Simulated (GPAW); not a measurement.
The system is SiOs.

```xyz
2
Lattice="2.9378 0.0000 0.0000 0.0000 2.9378 0.0000 0.0000 0.0000 2.9378" Properties=species:S:1:pos:R:3 pbc="T T T"
Os    0.0000    0.0000    0.0000
Si    1.4689    1.4689    1.4689
```

The cell comes from a database or a generator and needn't be the stable form of this composition.

- Program: GPAW 26.7.0
- Task: single point
- Functional: PBE
- Potentials or basis: GPAW PAW data sets (gpaw-data 1.2.1)
- Cutoff: 600 eV
- Basis: pw
- k mesh: 9 × 9 × 9
- Occupations: fermi-dirac, width 0.05 eV
- Spin: no spin polarisation

On this cell: pressure 6.5 GPa; largest force zero by symmetry; band gap on the k mesh none (metal or under the smearing width).

The same run follows on a disturbed copy (atoms moved at random, drawn with an rms of 0.05 Å):

```
Os Si
1.0
     2.93779    0.00000    0.00000
     0.00000    2.93779    0.00000
     0.00000    0.00000    2.93779
Os Si
1 1
Direct
  0.00350 0.98813 0.02408
  0.50439 0.48734 0.49858
```

Question: What changes?

Answer: The energy (extrapolated to zero smearing) moves by +8.2 meV/atom; pressure 7.1 GPa; largest force 0.445 eV/Å; band gap on the k mesh none (metal or under the smearing width).

Forces on the atoms (eV/Å):
```
Os   0.016 -0.014 -0.444
Si  -0.016  0.014  0.444
```

Stress tensor (GPa, compression positive):
```
 7.27  0.00 -0.06
 0.00  7.27  0.06
-0.06  0.06  6.90
```

Time and hardware: of two timed runs behind this (PBE single point; inputs of 2 atoms), the shorter needed 21 s of wall time and the longer 2.9 min, on one thread of Arm Neoverse N1. The hosts were shared, so the times are rough.
